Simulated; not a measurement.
Write a Python script for the program, Python API that makes an optical spectrum of SnS, space group F-43m. Use: PBEsol, PAW, the default cutoff (420 eV here), 6×6×6 k-points, fixed occupations.

```yaml
crystal:
  lattice:
    - [0.00000, 3.26514, 3.26514]
    - [3.26514, 0.00000, 3.26514]
    - [3.26514, 3.26514, 0.00000]
  atoms:
    - { symbol: Sn, position: [0.00000, 0.00000, 0.00000] }
    - { symbol: S, position: [0.75000, 0.75000, 0.75000] }
```

Script `sns_optics.py`:
```python
"""Independent-particle optical spectrum of SnS."""

import dft as az
import numpy as np


def main() -> None:
    vectors = np.array([
        [0.0, 3.265142, 3.265142],
        [3.265142, 0.0, 3.265142],
        [3.265142, 3.265142, 0.0],
    ])
    crystal = (
        az.Lattice.of(vectors)
        .atom("Sn", [0.0, 0.0, 0.0])
        .atom("S", [0.75, 0.75, 0.75])
    )

    base = (
        crystal.calculation()
        .functional("pbesol")
        .kpoints(6, 6, 6)
        .occupations("fixed")
        .optics(energy_step=0.05, nscf_kmesh=(6, 6, 6))
    )
    out = base.run(threads=1)
    spectra = out.optics()
    energy, filling = np.asarray(spectra.photon_energy_ev), spectra.band_filling
    gapped = filling.kind == "insulating"
    eps1 = np.asarray(filling.eps1 if gapped else filling.eps1_interband)[:3].mean(axis=0)
    eps2 = np.asarray(filling.eps2 if gapped else filling.eps2_interband)[:3].mean(axis=0)
    print("filling:", filling.kind, "- valid up to", round(spectra.valid_up_to_ev, 2), "eV,", spectra.n_bands, "bands")
    top = min(8, spectra.valid_up_to_ev)
    # mean of xx, yy and zz; between bands only where the bands are partly filled
    print("E (eV)    eps1      eps2")
    for e in np.arange(0.5, top + 0.01, 0.5):
        print(f"{e:5.1f} {np.interp(e, energy, eps1):9.3f} {np.interp(e, energy, eps2):9.3f}")
    if gapped:
        print("eps_inf, bands beyond those summed included:", np.round(filling.eps_inf[:3], 3))
    print("f-sum electrons:", np.round(filling.get("f_sum_n_eff"), 3))


if __name__ == "__main__":
    main()
```

`python sns_optics.py` gives:
```text
DeckWarning: basis.ecutwfc = 420 eV, auto-derived from the records' recommended cutoffs: set by Sn (normal level)
filling: insulating - valid up to 4.95 eV, 14 bands
E (eV)    eps1      eps2
  0.5    12.254     0.006
  1.0    11.875     5.985
  1.5     8.893     5.337
  2.0     8.317     5.229
  2.5     8.491     5.194
  3.0     9.376     6.712
  3.5    11.597     6.355
  4.0     7.903    28.176
  4.5    -7.556     8.897
eps_inf, bands beyond those summed included: [11.524 11.524 11.524]
f-sum electrons: [7.342 7.342 7.342]
```
(Warnings from the package without file and line.)

Caveats:
- The structure comes from a database of computed cells and needn't be a stable or known phase.
- Independent-particle spectra on Kohn-Sham bands hold no excitons, and semilocal gaps are too small.
- Run time: 11 s on 1 thread of Intel(R) Xeon(R) Processor @ 2.30GHz, with other jobs on the host, peak memory 0.62 GiB.
